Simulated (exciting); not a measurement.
# InPt3 (Yixunite) (Pm-3m) in exciting: band structure with LDA-PZ

Aim: the band structure of InPt3 (Yixunite) with LDA-PZ.

Everything below comes from runs of exciting sodium. Logs are shortened: lines on timing, memory, paths and dates and some standing lists are left out, and cuts for length are marked.

## 1. The structure

The structure is cubic, space group Pm-3m (No. 221). The conventional cell has a = 3.988 Å, b = 3.988 Å, c = 3.988 Å, α = 90.00°, β = 90.00°, γ = 90.00°. Pt (site symmetry 4/mmm) is surrounded by 8 Pt at 2.82 Å and 4 In at 2.82 Å. Around In (site symmetry m-3m) lie 12 Pt at 2.82 Å.

## 2. Band structure, LDA-PZ

input.xml

```xml
<input>
  <title>InPt3</title>
  <structure speciespath="./" tshift="false">
    <crystal scale="1.88972612463">
      <basevect>3.988000000000 0.000000000000 0.000000000000</basevect>
      <basevect>0.000000000000 3.988000000000 0.000000000000</basevect>
      <basevect>0.000000000000 0.000000000000 3.988000000000</basevect>
    </crystal>
    <species speciesfile="Pt.xml" rmt="2.3">
      <atom coord="0.500000000000 0.000000000000 0.500000000000"/>
      <atom coord="0.000000000000 0.500000000000 0.500000000000"/>
      <atom coord="0.500000000000 0.500000000000 0.000000000000"/>
    </species>
    <species speciesfile="In.xml" rmt="2.3">
      <atom coord="0.000000000000 0.000000000000 0.000000000000"/>
    </species>
  </structure>
  <groundstate do="fromscratch" ngridk="7 7 7" rgkmax="8" gmaxvr="14" lmaxapw="10" lmaxmat="10" lmaxvr="8" xctype="LDA_PZ" stype="Methfessel-Paxton 2" swidth="0.00183747" nempty="26" ValenceRelativity="iora*" epsengy="1e-05" epspot="1e-05" maxscl="60" outputlevel="normal"/>
  <properties>
    <bandstructure>
      <plot1d>
        <path steps="80">
          <point coord="0 0 0" label="G"/>
          <point coord="0 0.5 0" label="X"/>
          <point coord="0.5 0.5 0" label="M"/>
          <point coord="0 0 0" label="G"/>
          <point coord="0.5 0.5 0.5" label="R"/>
          <point coord="0 0.5 0" label="X" breakafter="true"/>
          <point coord="0.5 0.5 0" label="M"/>
          <point coord="0.5 0.5 0.5" label="R"/>
        </path>
      </plot1d>
    </bandstructure>
    <dos nwdos="300" winddos="-0.6 0.5" inttype="tetra" ngrdos="100" nsmdos="2" lmirep="true"/>
  </properties>
</input>
```

Potentials or basis: all-electron LAPW+lo, shipped species files, valence relativity iora*.

On the command line:

```sh
$ OMP_NUM_THREADS=1 exciting_smp
```

INFO.OUT:

```text
================================================================================
EXCITING SODIUM started
[... 10 lines left out ...]

 Lattice vectors (cartesian) :
      7.5362277850      0.0000000000      0.0000000000
      0.0000000000      7.5362277850      0.0000000000
      0.0000000000      0.0000000000      7.5362277850

 Reciprocal lattice vectors (cartesian) :
      0.8337308115      0.0000000000      0.0000000000
      0.0000000000      0.8337308115      0.0000000000
      0.0000000000      0.0000000000      0.8337308115

 Unit cell volume                           :     428.0180164493
 Brillouin zone volume                      :       0.5795321783

 Species :    1 (Pt)
     parameters loaded from                 :    Pt.xml
     name                                   :    platinum
     nuclear charge                         :     -78.00000000
     electronic charge                      :      78.00000000
     atomic mass                            :  355605.43990000
     muffin-tin radius                      :       2.30000000
     # of radial points in muffin-tin       :     450

     atomic positions (lattice) :
       1 :   0.50000000  0.00000000  0.50000000
       2 :   0.00000000  0.50000000  0.50000000
       3 :   0.50000000  0.50000000  0.00000000

 Species :    2 (In)
     parameters loaded from                 :    In.xml
     name                                   :    indium
     nuclear charge                         :     -49.00000000
     electronic charge                      :      49.00000000
     atomic mass                            :  209300.41010000
     muffin-tin radius                      :       2.30000000
     # of radial points in muffin-tin       :     400

     atomic positions (lattice) :
       1 :   0.00000000  0.00000000  0.00000000

 Total number of atoms per unit cell        :       4

 Spin treatment                             :    spin-unpolarised

 Number of Bravais lattice symmetries       :      48
 Number of crystal symmetries               :      48

 k-point grid                               :       7    7    7
 Total number of k-points                   :      20
 k-point set is reduced with crystal symmetries

 R^MT_min * |G+k|_max (rgkmax)              :       8.00000000
 Species with R^MT_min                      :       1 (Pt)
 Maximum |G+k| for APW functions            :       3.47826087
 Maximum |G| for potential and density      :      14.00000000

 G-vector grid sizes                        :      36    36    36
 Total number of G-vectors                  :   19837

 Maximum angular momentum used for
     APW functions                          :      10
     computing H and O matrix elements      :      10
     potential and density                  :       8
     inner part of muffin-tin               :       2

 Total nuclear charge                       :    -283.00000000
 Total electronic charge                    :     283.00000000
 Total core charge                          :     174.00000000
 Total valence charge                       :     109.00000000

 Number of empty states                     :      26
 Total number of valence states             :      81

 Maximum Hamiltonian size                   :     407
 Maximum number of plane-waves              :     312
 Total number of local-orbitals             :      95

 Exchange-correlation type                  :       2
     Perdew-Zunger, Phys. Rev. B 23, 5048 (1981)

 Smearing scheme                            :    Methfessel-Paxton order 2, Phys. Rev. B 40, 3616 (1989)
 Smearing width                             :       0.00183747

[... 17 lines left out ...]
+ SCF iteration number :    1                                                  +
++++++++++++++++++++++++++++++++++++++++++++++++++++++++++++++++++++++++++++++++
 Total energy                               :    -61111.92560653
 _______________________________________________________________
 Fermi energy                               :         0.48664235
 Kinetic energy                             :     69500.46217274
 Coulomb energy                             :   -129417.80669035
 Exchange energy                            :     -1165.41660242
 Correlation energy                         :       -29.16448650

 DOS at Fermi energy (states/Ha/cell)       :       193.57360817

 Electron charges :
     core                                   :       174.00000000
     core leakage                           :         0.00744113
     valence                                :       109.00000000
     interstitial                           :         9.65390238
     charge in muffin-tin spheres :
                  atom     1    Pt          :        75.51269827
                  atom     2    Pt          :        75.51269827
                  atom     3    Pt          :        75.51269827
                  atom     4    In          :        46.80800280
     total charge in muffin-tins            :       273.34609762
     total charge                           :       283.00000000

++++++++++++++++++++++++++++++++++++++++++++++++++++++++++++++++++++++++++++++++
+ SCF iteration number :    2                                                  +
++++++++++++++++++++++++++++++++++++++++++++++++++++++++++++++++++++++++++++++++
 Total energy                               :    -61166.82659066
 _______________________________________________________________
 Fermi energy                               :         0.45179992
 Kinetic energy                             :     69466.27611903
 Coulomb energy                             :   -129437.54376517
 Exchange energy                            :     -1166.37199084
 Correlation energy                         :       -29.18695369

 DOS at Fermi energy (states/Ha/cell)       :       186.59484975

 Electron charges :
     core                                   :       174.00000000
     core leakage                           :         0.00712348
     valence                                :       109.00000000
     interstitial                           :         9.11225697
     charge in muffin-tin spheres :
                  atom     1    Pt          :        75.73023255
                  atom     2    Pt          :        75.73023255
                  atom     3    Pt          :        75.73023255
                  atom     4    In          :        46.69704539
     total charge in muffin-tins            :       273.88774303
     total charge                           :       283.00000000
[... 485 lines left out ...]
++++++++++++++++++++++++++++++++++++++++++++++++++++++++++++++++++++++++++++++++
+ SCF iteration number :   19                                                  +
++++++++++++++++++++++++++++++++++++++++++++++++++++++++++++++++++++++++++++++++
 Total energy                               :    -61187.47507521
 _______________________________________________________________
 Fermi energy                               :         0.41731280
 Kinetic energy                             :     69449.02399675
 Coulomb energy                             :   -129440.69273991
 Exchange energy                            :     -1166.61185566
 Correlation energy                         :       -29.19447640

 DOS at Fermi energy (states/Ha/cell)       :        76.15584002

 Electron charges :
     core                                   :       174.00000000
     core leakage                           :         0.00699110
     valence                                :       109.00000000
     interstitial                           :         8.90087528
     charge in muffin-tin spheres :
                  atom     1    Pt          :        75.78406821
                  atom     2    Pt          :        75.78406821
                  atom     3    Pt          :        75.78406821
                  atom     4    In          :        46.74692009
     total charge in muffin-tins            :       274.09912472
     total charge                           :       283.00000000

 RMS change in effective potential (target) :  0.398731E-09  ( 0.100000E-04)
 Absolute change in total energy   (target) :  0.964924E-05  ( 0.100000E-04)
 Charge distance                   (target) :  0.208653E-08  ( 0.100000E-04)

++++++++++++++++++++++++++++++++++++++++++++++++++++++++++++++++++++++++++++++++
| Convergency criteria checked for the last 2 iterations                       +
| Convergence targets achieved. Performing final SCF iteration                 +
++++++++++++++++++++++++++++++++++++++++++++++++++++++++++++++++++++++++++++++++
 Total energy                               :    -61187.47507459
 _______________________________________________________________
 Fermi energy                               :         0.41731280
 Kinetic energy                             :     69449.02399693
 Coulomb energy                             :   -129440.69273948
 Exchange energy                            :     -1166.61185564
 Correlation energy                         :       -29.19447639

 DOS at Fermi energy (states/Ha/cell)       :        76.15583642

 Electron charges :
     core                                   :       174.00000000
     core leakage                           :         0.00699110
     valence                                :       109.00000000
     interstitial                           :         8.90087528
     charge in muffin-tin spheres :
                  atom     1    Pt          :        75.78406821
                  atom     2    Pt          :        75.78406821
                  atom     3    Pt          :        75.78406821
                  atom     4    In          :        46.74692009
     total charge in muffin-tins            :       274.09912472
     total charge                           :       283.00000000

++++++++++++++++++++++++++++++++++++++++++++++++++++++++++++++++++++++++++++++++
[... 12 lines left out ...]
| EXCITING SODIUM stopped                                                      =
================================================================================
```

Run time: 3 min. Hardware: 1 thread of AMD EPYC 7R43 (Zen 3), shared host; peak memory 0.2 GiB.

Results:

```yaml
Band_gap_on_the_k_mesh: none (metal or under the smearing width)
All_electrons_inside_the_program's_atomic_spheres: Pt 75.78; In 46.75 (radii Pt 2.3, In 2.3 bohr)
```

Levels at the corners of the path, in eV from the Fermi level:
| point | band 52 | band 53 | band 54 | band 55 | band 56 | band 57 |
| --- | --- | --- | --- | --- | --- | --- |
| Γ | 0.30 | 0.30 | 0.30 | 0.52 | 0.52 | 0.52 |
| X | -2.05 | -1.90 | -0.72 | 0.52 | 3.96 | 5.81 |
| M | -1.77 | -1.58 | -1.56 | -0.51 | 1.52 | 1.52 |
| Γ | 0.30 | 0.30 | 0.30 | 0.52 | 0.52 | 0.52 |
| R | -1.51 | -1.51 | -0.30 | 0.08 | 0.08 | 0.08 |
| X | -2.05 | -1.90 | -0.72 | 0.52 | 3.96 | 5.81 |
| M | -1.77 | -1.58 | -1.56 | -0.51 | 1.52 | 1.52 |
| R | -1.51 | -1.51 | -0.30 | 0.08 | 0.08 | 0.08 |

States per cell in windows of 1 eV (zero at the Fermi level; states under -8 eV left out):
| from (eV) | total | Pt1 d | Pt3 d | Pt2 d | In4 p | In4 s | Pt2 s |
| --- | --- | --- | --- | --- | --- | --- | --- |
| -8.0 | 1.05 | 0.06 | 0.09 | 0.05 | 0.01 | 0.22 | 0.04 |
| -7.0 | 1.82 | 0.19 | 0.21 | 0.21 | 0.05 | 0.08 | 0.04 |
| -6.0 | 3.47 | 0.76 | 0.75 | 0.37 | 0.09 | 0.01 | 0.12 |
| -5.0 | 5.67 | 1.41 | 1.06 | 1.21 | 0.12 | 0.01 | 0.01 |
| -4.0 | 5.22 | 0.89 | 1.07 | 1.65 | 0.09 | 0.01 | 0.01 |
| -3.0 | 4.15 | 0.81 | 1.13 | 1.25 | 0.04 | 0.00 | 0.01 |
| -2.0 | 6.77 | 2.01 | 1.81 | 1.69 | 0.02 | 0.01 | 0.01 |
| -1.0 | 3.54 | 0.91 | 1.15 | 0.63 | 0.02 | 0.06 | 0.00 |
| 0.0 | 1.01 | 0.31 | 0.31 | 0.17 | 0.02 | 0.02 | 0.00 |
| 1.0 | 1.50 | 0.38 | 0.11 | 0.39 | 0.09 | 0.02 | 0.04 |
| 2.0 | 1.29 | 0.20 | 0.13 | 0.21 | 0.08 | 0.06 | 0.06 |
| 3.0 | 1.21 | 0.13 | 0.13 | 0.12 | 0.07 | 0.13 | 0.07 |
| 4.0 | 1.31 | 0.10 | 0.11 | 0.11 | 0.06 | 0.10 | 0.09 |
| 5.0 | 1.43 | 0.09 | 0.10 | 0.10 | 0.08 | 0.10 | 0.09 |
| 6.0 | 1.33 | 0.07 | 0.09 | 0.07 | 0.10 | 0.06 | 0.07 |
| 7.0 | 1.18 | 0.07 | 0.07 | 0.07 | 0.10 | 0.03 | 0.05 |

Caveat: the tetrahedron DOS on this energy grid can lose part of the weight of narrow d or f bands; spin-orbit coupling is left out, which moves the levels of the heavy elements.
